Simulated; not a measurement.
# Two inputs for AlN with an N vacancy

Cell: a supercell of AlN (wurtzite type, P6_3mc) built from a COD entry (the entry's cell lengths or inner coordinates differ somewhat from later room-temperature determinations), with all atoms left at the host's positions.

```cif
data_structure
_symmetry_space_group_name_H-M 'P 1'
_symmetry_Int_Tables_number 1
_cell_length_a 9.3390
_cell_length_b 6.2260
_cell_length_c 9.9620
_cell_angle_alpha 90.000
_cell_angle_beta 90.000
_cell_angle_gamma 120.000
_cell_volume 501.63
loop_
_atom_site_label
_atom_site_type_symbol
_atom_site_fract_x
_atom_site_fract_y
_atom_site_fract_z
_atom_site_occupancy
Al1 Al 0.11111 0.33333 0.00000 1
Al2 Al 0.11111 0.33333 0.50000 1
Al3 Al 0.11111 0.83333 0.00000 1
Al4 Al 0.11111 0.83333 0.50000 1
Al5 Al 0.44444 0.33333 0.00000 1
Al6 Al 0.44444 0.33333 0.50000 1
Al7 Al 0.44444 0.83333 0.00000 1
Al8 Al 0.44444 0.83333 0.50000 1
Al9 Al 0.77778 0.33333 0.00000 1
Al10 Al 0.77778 0.33333 0.50000 1
Al11 Al 0.77778 0.83333 0.00000 1
Al12 Al 0.77778 0.83333 0.50000 1
Al13 Al 0.22222 0.16667 0.25000 1
Al14 Al 0.22222 0.16667 0.75000 1
Al15 Al 0.22222 0.66667 0.25000 1
Al16 Al 0.22222 0.66667 0.75000 1
Al17 Al 0.55556 0.16667 0.25000 1
Al18 Al 0.55556 0.16667 0.75000 1
Al19 Al 0.55556 0.66667 0.25000 1
Al20 Al 0.55556 0.66667 0.75000 1
Al21 Al 0.88889 0.16667 0.25000 1
Al22 Al 0.88889 0.16667 0.75000 1
Al23 Al 0.88889 0.66667 0.25000 1
Al24 Al 0.88889 0.66667 0.75000 1
N25 N 0.11111 0.33333 0.69000 1
N26 N 0.11111 0.83333 0.19000 1
N27 N 0.11111 0.83333 0.69000 1
N28 N 0.44444 0.33333 0.19000 1
N29 N 0.44444 0.33333 0.69000 1
N30 N 0.44444 0.83333 0.19000 1
N31 N 0.44444 0.83333 0.69000 1
N32 N 0.77778 0.33333 0.19000 1
N33 N 0.77778 0.33333 0.69000 1
N34 N 0.77778 0.83333 0.19000 1
N35 N 0.77778 0.83333 0.69000 1
N36 N 0.22222 0.16667 0.44000 1
N37 N 0.22222 0.16667 0.94000 1
N38 N 0.22222 0.66667 0.44000 1
N39 N 0.22222 0.66667 0.94000 1
N40 N 0.55556 0.16667 0.44000 1
N41 N 0.55556 0.16667 0.94000 1
N42 N 0.55556 0.66667 0.44000 1
N43 N 0.55556 0.66667 0.94000 1
N44 N 0.88889 0.16667 0.44000 1
N45 N 0.88889 0.16667 0.94000 1
N46 N 0.88889 0.66667 0.44000 1
N47 N 0.88889 0.66667 0.94000 1
```

Sites (sets of like atoms) are named by element and the number of their first atom in this list.

Reference run. Method: Kohn–Sham DFT, PBE, plane waves and PAW, scalar-relativistic, collinear spin, 420 eV cutoff, Γ-centred 3×4×2 k-points, Fermi–Dirac smearing 0.01 eV, cell charge +2. Start moments as typed (μB): 0.5 0 0 0 0 0 0 0 0 0 0 0 0.5 0 0.5 0 0 0 0 0 0.5 0 0 0 0 0 0 0 0 0 0 0 0 0 0 0 0 0 0 0 0 0 0 0 0 0 0 by atom.

Task: The input is changed as follows: `kpoints.mp_grid.shift`: not typed → [0.5, 0.5, 0.5]. What happens to V_zz (10²¹ V/m²) and η?

Result: 

| site | atom | V_zz reference | η reference | V_zz changed | η changed |
| --- | --- | --- | --- | --- | --- |
| Al1 | 1 | 5.00 | 0.00 | 5.09 | 0.00 |
| Al21 | 21 | 4.56 | 0.07 | 4.72 | 0.06 |
| N26 | 26 | 2.42 | 0.02 | 2.52 | 0.03 |
| N27 | 27 | 0.096 | 0.76 | -0.32 | 0.50 |
| N29 | 29 | 0.19 | 0.81 | -0.35 | 0.31 |
| N31 | 31 | 0.19 | 0.78 | -0.27 | 0.58 |
| N33 | 33 | 0.31 | 0.77 | 0.29 | 0.80 |
| N35 | 35 | 0.32 | 0.71 | -0.34 | 0.41 |
| N38 | 38 | 1.66 | 0.08 | 1.83 | 0.05 |
| N41 | 41 | 0.37 | 0.09 | 0.31 | 0.48 |
| N42 | 42 | 0.34 | 0.17 | 0.27 | 0.88 |
| N43 | 43 | 0.34 | 0.10 | 0.25 | 0.88 |

The largest change of V_zz along a kept axis is on N38, from 1.66 to 1.83. The whole tensor moves most on N27, by 0.31 along its most changed direction. In per cent, |V_zz| changes by +2 to +3 on Al, +4 on N (all sites that start above 2). Where |V_zz| stays above 0.1 and the axes keep their order, η moves most on N43, from 0.10 to 0.88. On N41, N33 V_xx and V_yy change places (or their axes turn by over 50°), so the two values of η hide a larger change. On N35, N31, N29, N27, N25 (not all in the table) the largest principal value lies along another axis in the second run, so the two V_zz can't be compared directly. The table leaves out 35 of the 47 sites, with |V_zz| up to 4.58; their tensors move by 0.23 at most along any direction. The statements above cover all sites. That the mesh alone moves the values this far shows that they aren't yet converged in k-points. The absolute magnetisation of the cell goes from 0.6 to 1.0 μB. SCF iterations: 24 and 18.

On the reference run: The defect repeats with the cell of 47 atoms, so it feels its images: sites between two images don't show the values beside a lone defect, and zeros or small values of η there can come from the images' arrangement. Al and N carry a gradient in the pure host already, so the values there aren't the defect's effect alone. The shape of the repeated cell lowers the symmetry of the defect's site from 3m to 1, so η and the spread among like neighbours partly reflect the cell. A uniform background compensates the cell's charge. The defect cell has no gap above 0.1 eV on its mesh, so the values can hang on the smearing and the k-mesh. The cell keeps the host's lattice, and with the defect in it the PBE pressure is 7 GPa (in a charged cell this depends on the convention for the mean potential). The neighbours have not yet relaxed around the defect (largest force 1.6 eV/Å), and relaxing can change the values around it severalfold.

Cost: of two timed runs behind this (inputs of 47 atoms), the shorter took 75 s of wall time and the longer 84 s, on 4 threads of AMD EPYC 7R13 (Zen 3). Launch command: `dft run input.yaml --threads 4 --pin off --max-ram 8192MiB --backend cpu --events-out ev --progress --plain --runs-dir out`. The machines were shared with other jobs. The program was a development build.
